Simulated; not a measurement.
# Energy landscape near a SiGe structure

Level of theory: DFT PBEsol, scalar-relativistic, plane waves, PAW.

Cutoff 420 eV; k points 12×12×6 on the computed 4-atom cell (Γ-centred); Gaussian smearing, width 0.05 eV; no spin polarisation.

Reference cell:

```xyz
4
Lattice="3.9045 0.0000 0.0000 -1.9522 3.3814 0.0000 0.0000 0.0000 6.4508" Properties=species:S:1:pos:R:3 pbc="T T T"
Si    1.9522    1.1271    5.6419
Si    0.0000    2.2542    2.4165
Ge    1.9522    1.1271    3.2279
Ge    0.0000    2.2542    0.0025
```

Each variant moves atoms of this cell by the vectors given, if any (Å), and then applies a symmetric strain (tensor components, Cartesian axes). The reference cell isn't relaxed at this level. Energies are per atom at zero smearing, counted from the lowest variant. Pressure is positive in compression.

1. strain (xx yy zz yz xz xy, %) -2.46 -2.46 -3.96 0.00 0.00 0.00; moves: Si1 (0.000, 0.000, -0.030); Si2 (0.000, 0.000, -0.030); Ge3 (0.000, 0.000, 0.030); Ge4 (0.000, 0.000, 0.030)
2. strain (xx yy zz yz xz xy, %) 4.98 4.98 1.98 0.00 0.00 0.00; moves: Si1 (0.000, 0.000, -0.150); Si2 (0.000, 0.000, -0.150); Ge3 (0.000, 0.000, 0.150); Ge4 (0.000, 0.000, 0.150)
3. strain (xx yy zz yz xz xy, %) 3.54 3.54 2.04 0.00 0.00 0.00; moves: Si1 (0.000, 0.000, -0.250); Si2 (0.000, 0.000, -0.250); Ge3 (0.000, 0.000, 0.250); Ge4 (0.000, 0.000, 0.250)
4. strain (xx yy zz yz xz xy, %) 1.49 1.49 -1.51 0.00 0.00 0.00; moves: Si1 (0.000, 0.000, 0.025); Si2 (0.000, 0.000, -0.002); Ge3 (0.000, 0.000, 0.026); Ge4 (0.000, 0.000, -0.048)
5. strain (xx yy zz yz xz xy, %) 2.96 2.96 1.46 0.00 0.00 0.00; moves: Si1 (0.000, 0.000, -0.100); Si2 (0.000, 0.000, -0.100); Ge3 (0.000, 0.000, 0.100); Ge4 (0.000, 0.000, 0.100)
6. no strain; moves: Si2 (0.375, 0.000, 0.000)
7. strain (xx yy zz yz xz xy, %) 7.88 7.88 -1.12 0.00 0.00 0.00; moves: Si1 (0.000, 0.000, -0.060); Si2 (0.000, 0.000, -0.060); Ge3 (0.000, 0.000, 0.060); Ge4 (0.000, 0.000, 0.060)

```tsv
result	ΔE (meV/atom)	P (GPa)	largest force (eV/Å)	gap on mesh (eV)
A	52.1	8.82	1.13	0.02
B	196.5	2.16	5.01	0
C	0.0	-1.26	0.54	0.04
D	403.4	-3.17	4.70	0
E	225.9	-6.04	2.36	0
F	162.8	-3.61	2.93	0
G	1079.1	6.80	9.87	0
```

Which variant gave which result?

A is 1, B is 6, C is 4, D is 2, E is 7, F is 5, G is 3.

Cost: 7 timed runs behind this (PBEsol single point; inputs of 4 atoms) took 5.5 to 34 s of wall time each (median 7 s), on one thread (processor not recorded). The program was a development build.
